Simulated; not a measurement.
# Cu2O with potassium replacing Cu: gradients before and after relaxing the atoms

Start: a supercell of Cu2O (cuprite type, Pn-3m) built from a structure deposited in the COD (the entry's cell lengths or inner coordinates differ somewhat from later room-temperature determinations), with all atoms left at the host's positions.

```
K Cu O
1.0
     8.52000    0.00000    0.00000
     0.00000    8.52000    0.00000
     0.00000    0.00000    8.52000
K Cu O
1 31 16
Direct
  0.12500 0.12500 0.12500
  0.12500 0.12500 0.62500
  0.12500 0.62500 0.12500
  0.12500 0.62500 0.62500
  0.62500 0.12500 0.12500
  0.62500 0.12500 0.62500
  0.62500 0.62500 0.12500
  0.62500 0.62500 0.62500
  0.12500 0.37500 0.37500
  0.12500 0.37500 0.87500
  0.12500 0.87500 0.37500
  0.12500 0.87500 0.87500
  0.62500 0.37500 0.37500
  0.62500 0.37500 0.87500
  0.62500 0.87500 0.37500
  0.62500 0.87500 0.87500
  0.37500 0.37500 0.12500
  0.37500 0.37500 0.62500
  0.37500 0.87500 0.12500
  0.37500 0.87500 0.62500
  0.87500 0.37500 0.12500
  0.87500 0.37500 0.62500
  0.87500 0.87500 0.12500
  0.87500 0.87500 0.62500
  0.37500 0.12500 0.37500
  0.37500 0.12500 0.87500
  0.37500 0.62500 0.37500
  0.37500 0.62500 0.87500
  0.87500 0.12500 0.37500
  0.87500 0.12500 0.87500
  0.87500 0.62500 0.37500
  0.87500 0.62500 0.87500
  0.00000 0.00000 0.00000
  0.00000 0.00000 0.50000
  0.00000 0.50000 0.00000
  0.00000 0.50000 0.50000
  0.50000 0.00000 0.00000
  0.50000 0.00000 0.50000
  0.50000 0.50000 0.00000
  0.50000 0.50000 0.50000
  0.25000 0.25000 0.25000
  0.25000 0.25000 0.75000
  0.25000 0.75000 0.25000
  0.25000 0.75000 0.75000
  0.75000 0.25000 0.25000
  0.75000 0.25000 0.75000
  0.75000 0.75000 0.25000
  0.75000 0.75000 0.75000
```

Sites (sets of like atoms) are named by element and the number of their first atom in this list.

All values are calculated (DFT, PBE, plane waves and PAW, scalar-relativistic, 420 eV cutoff, Γ-centred 2×2×2 k-points, Fermi–Dirac smearing 0.01 eV), not measured.

The largest force at the start is 9.1 eV/Å. Relaxing the ions at fixed cell moves them by 0.510 Å at most (atom 33, O) and 0.168 Å rms.

```json
{"site": "K", "atom": "1", "moved (Å)": "0.000", "first shell before": "2 O at 1.84 Å, angle 180°", "first shell after": "2 O at 2.35 Å, angle 180°", "V_zz before (10²¹ V/m²)": "-22.9", "η before": "0.00"}
{"site": "Cu2", "atom": "2", "moved (Å)": "0.000", "first shell before": "2 O at 1.84 Å, angle 180°", "first shell after": "2 O at 1.85 Å, angle 180°", "V_zz before (10²¹ V/m²)": "-5.60", "η before": "0.07"}
{"site": "Cu8", "atom": "8", "moved (Å)": "0.000", "first shell before": "2 O at 1.84 Å, angle 180°", "first shell after": "2 O at 1.82 Å, angle 180°", "V_zz before (10²¹ V/m²)": "-5.50", "η before": "0.00"}
{"site": "Cu9", "atom": "9", "moved (Å)": "0.318", "first shell before": "2 O at 1.84 Å, angle 180°", "first shell after": "2 O at 1.80–1.82 Å, angle 176°", "V_zz before (10²¹ V/m²)": "-5.74", "η before": "0.07"}
{"site": "Cu10", "atom": "10", "moved (Å)": "0.175", "first shell before": "2 O at 1.84 Å, angle 180°", "first shell after": "2 O at 1.84 Å, angle 168°", "V_zz before (10²¹ V/m²)": "-5.21", "η before": "0.29"}
{"site": "Cu14", "atom": "14", "moved (Å)": "0.009", "first shell before": "2 O at 1.84 Å, angle 180°", "first shell after": "2 O at 1.82 Å, angle 177°", "V_zz before (10²¹ V/m²)": "-5.39", "η before": "0.06"}
{"site": "O33", "atom": "33", "moved (Å)": "0.510", "first shell before": "3 Cu at 1.84 Å, 1 K at 1.84 Å", "first shell after": "3 Cu at 1.80 Å", "V_zz before (10²¹ V/m²)": "-5.55", "η before": "0.00"}
{"site": "O34", "atom": "34", "moved (Å)": "0.023", "first shell before": "4 Cu at 1.84 Å", "first shell after": "4 Cu at 1.84–1.86 Å", "V_zz before (10²¹ V/m²)": "0.39", "η before": "0.55"}
{"site": "O36", "atom": "36", "moved (Å)": "0.059", "first shell before": "4 Cu at 1.84 Å", "first shell after": "4 Cu at 1.82–1.83 Å", "V_zz before (10²¹ V/m²)": "-0.32", "η before": "0.14"}
{"site": "O40", "atom": "40", "moved (Å)": "0.024", "first shell before": "4 Cu at 1.84 Å", "first shell after": "4 Cu at 1.82–1.86 Å", "V_zz before (10²¹ V/m²)": "-0.30", "η before": "0.00"}
```

Question: What are V_zz and η after the relaxation?

Answer: 

```
site  atom  V_zz after  η after  change of V_zz
   K     1       -9.12     0.00          +13.82
 Cu2     2       -5.46     0.25           +0.14
 Cu8     8       -6.10     0.00           -0.60
 Cu9     9       -6.53     0.14           -0.79
Cu10    10       -5.42     0.03           -0.21
Cu14    14       -6.04     0.04           -0.65
 O33    33       -7.71     0.00           -2.16
 O34    34       -1.73     0.50           -2.12
 O36    36       -1.24     0.54               –
 O40    40       -1.00     0.00           -0.70
```

The largest change of V_zz along a kept axis is on K, from -22.9 to -9.12. Small gradients that grow severalfold: O34 (0.39 to -1.73), O36 (-0.32 to -1.24), O40 (-0.30 to -1.00). In per cent, |V_zz| changes by -60 on K, -3 to +14 on Cu, +39 on O (all sites that start above 0.5). Where |V_zz| stays above 0.1 and the axes keep their order, η moves most on Cu10, from 0.29 to 0.03. On O34 V_xx and V_yy change places (or their axes turn by over 50°), so the two values of η hide a larger change. V_zz changes sign on O34 (same axis). On O36 the largest principal value lies along another axis in the second run, so the two V_zz can't be compared directly. The table leaves out 2 of the 12 sites, with |V_zz| up to 5.54; their tensors move by 0.50 at most along any direction. The statements above cover all sites. The host's own positions weren't relaxed first, so part of the change far from the defect can be the host's relaxation.

The defect repeats with the cell of 48 atoms, so it feels its images: sites between two images don't show the values beside a lone defect, and zeros or small values of η there can come from the images' arrangement. Cu carries a gradient in the pure host already, so the values there aren't the defect's effect alone. Semilocal functionals underestimate gradients at Cu(I) with two or three neighbours, in Cu₂O by a fifth to nearly a half. The cell keeps the host's lattice, where the PBE pressure is 7 GPa.
Before: With a gap of 0.6 eV on this mesh, small gradients can still move by 0.1 × 10²¹ V/m² or more as the k-mesh gets denser. The neighbours have not yet relaxed around the defect (largest force 9.1 eV/Å), so the values at and beside it are those of a strained start, not of the defect in a real crystal.
After: The relaxation keeps the site symmetry -3m of the start, so the impurity can't leave its site, and an angle of 180° at it is imposed, not found; a start off the site could end lower.

Of two timed runs behind this (inputs of 48 atoms), the shorter needed 56 s of wall time and the longer 3.2 min, on 4 threads of Arm Neoverse V1. Launch command: `dft run input.yaml --threads 4 --pin off --max-ram 8192MiB --backend cpu --events-out ev --progress --plain --runs-dir out`. The machines were shared, and the program was a development build.
